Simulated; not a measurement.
Take a crystal in which Al has been replaced by Sc on all its sites, with the cell rescaled by a rough guess (in some cases also distorted within its space group) and nothing relaxed:

```cif
data_structure
_symmetry_space_group_name_H-M 'P 1'
_symmetry_Int_Tables_number 1
_cell_length_a 4.4645
_cell_length_b 4.4645
_cell_length_c 7.3373
_cell_angle_alpha 90.000
_cell_angle_beta 90.000
_cell_angle_gamma 120.000
_cell_volume 126.65
loop_
_atom_site_label
_atom_site_type_symbol
_atom_site_fract_x
_atom_site_fract_y
_atom_site_fract_z
_atom_site_occupancy
Sc1 Sc 0.33333 0.66667 0.00068 1
Sc2 Sc 0.66667 0.33333 0.50068 1
As1 As 0.33333 0.66667 0.37532 1
As2 As 0.66667 0.33333 0.87532 1
```

These are results of an electronic-structure code, DFT PBE, scalar-relativistic, plane waves, PAW, not measurements.

Plane waves to 420 eV, a k mesh through Γ of 9×9×4 on the computed 4-atom cell and Gaussian smearing (0.02 eV); no spin polarisation.

(1) What pressure does the cell carry?

(2) Is it a metal on this mesh?

(3) What is its energy against the elements in their standard states?

An odd mesh misses points on the zone edge, so a gap read on it can be too wide.

Results:

(1) The pressure is -4.8 GPa (positive in compression), so the cell would contract.

(2) No: the gap is 1.67 eV, the least direct gap 1.83 eV.

(3) -0.856 eV/atom at this unrelaxed geometry, with the elements in the same functional.

Time and hardware: 3 timed runs behind this (inputs of 2 to 4 atoms) took 8.8 to 16 s of wall time each, on one thread (processor not recorded). Among them: PBE single point, 14 s. The program was a development build.
